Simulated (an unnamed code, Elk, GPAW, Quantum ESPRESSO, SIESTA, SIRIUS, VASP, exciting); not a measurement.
# One calculation of PbSe, 9 ways

```xyz
2
Lattice="0.0000 3.0606 3.0606 3.0606 0.0000 3.0606 3.0606 3.0606 0.0000" Properties=species:S:1:pos:R:3 pbc="T T T"
Pb    0.0000    0.0000    0.0000
Se    3.0606    3.0606    3.0606
```

Alike in all runs: task band structure; functional PBE; k mesh 8 × 8 × 8; occupations fermi-dirac, width 0.05 eV; no spin polarisation; no spin-orbit coupling. Pressure is positive in compression and, in plane waves, holds the error of the finite cutoff. Gaps are the smaller of the mesh's and the band path's.

| program and potentials | plane-wave cutoff (eV) | notes | band gap (eV) | pressure (GPa) |
| --- | --- | --- | --- | --- |
| GPAW, GPAW PAW data sets (gpaw-data 1.2.1) | 600 | 10 valence electrons an atom on average | 0.24 | 2.21 |
| unnamed code, all-electron LAPW, scalar-relativistic | - | - | 0.29 | 2.42 |
| SIRIUS, all-electron FP-LAPW (ZORA valence), apw+lo standard | - | - | 0.29 | - |
| VASP, PBE PAW files Pb_d_GW, Se_GW, 550 eV | 550 | 11 valence electrons an atom on average | 0.29 | 2.40 |
| Elk, all-electron APW+lo | - | - | 0.29 | - |
| VASP, PBE PAW files Pb, Se, release 54, 500 eV | 500 | 5 valence electrons an atom on average | 0.29 | 2.16 |
| SIESTA, files PseudoDojo sr-pbe-0.4.1-standard, SZP (energy shift 0.05 Ry) | - | atomic basis; 15 valence electrons an atom on average | 0.45 | -11.03 |
| Quantum ESPRESSO, PseudoDojo 0.4.1 SR PBE standard | 1170 | 15 valence electrons an atom on average | 0.30 | 2.41 |
| exciting, all-electron LAPW+lo, shipped species files, valence relativity iora* | - | - | 0.29 | - |

The band gap spans 0.24 (GPAW, GPAW PAW data sets (gpaw-data 1.2.1)) to 0.45 eV (SIESTA, files PseudoDojo sr-pbe-0.4.1-standard, SZP (energy shift 0.05 Ry)), with all-electron results at 0.29. The pressure spans -11.03 (SIESTA, files PseudoDojo sr-pbe-0.4.1-standard, SZP (energy shift 0.05 Ry)) to 2.42 GPa (unnamed code, all-electron LAPW, scalar-relativistic), with all-electron results at 2.42. Spin-orbit coupling, left out here, moves the band edges of heavy atoms. Rows in atomic bases carry the error of their basis and grid, which can be large.

The functional is the same throughout but for its coding, so the spread measures potentials, basis and numerics; runs on potential files found faulty are left out.

The all-electron gaps agree, and the plane-wave runs reproduce them except for GPAW at 0.24 eV. A small valence space isn't the obvious cause, since VASP with 5 valence electrons an atom gives 0.29 eV; the construction of the data sets is a likelier source. SIESTA and Quantum ESPRESSO use the same pseudopotential family, so the gap of 0.45 eV and the reversed sign of the pressure point to the minimal atomic basis rather than to the potentials.

In rock-salt lead chalcogenides the valence-band top at L is chalcogen p pushed up by antibonding mixing with Pb 6s, while the conduction-band bottom is mainly Pb 6p. This small gap is therefore sensitive to how the Pb 6s and 6p levels are described. The positive pressures elsewhere mean that PBE favours a larger cell, in line with its usual underbinding. Any closeness of the consensus gap to experiment is probably a cancellation, because semilocal underestimation and the missing spin-orbit lowering of the Pb 6p edge act in opposite directions.

Cost: PBE band structure in the unnamed code, 6.2 s on one thread. Each time covers all that its run computed. The hosts were shared, and the unnamed code was a development build. Quantum ESPRESSO was version 7.5.
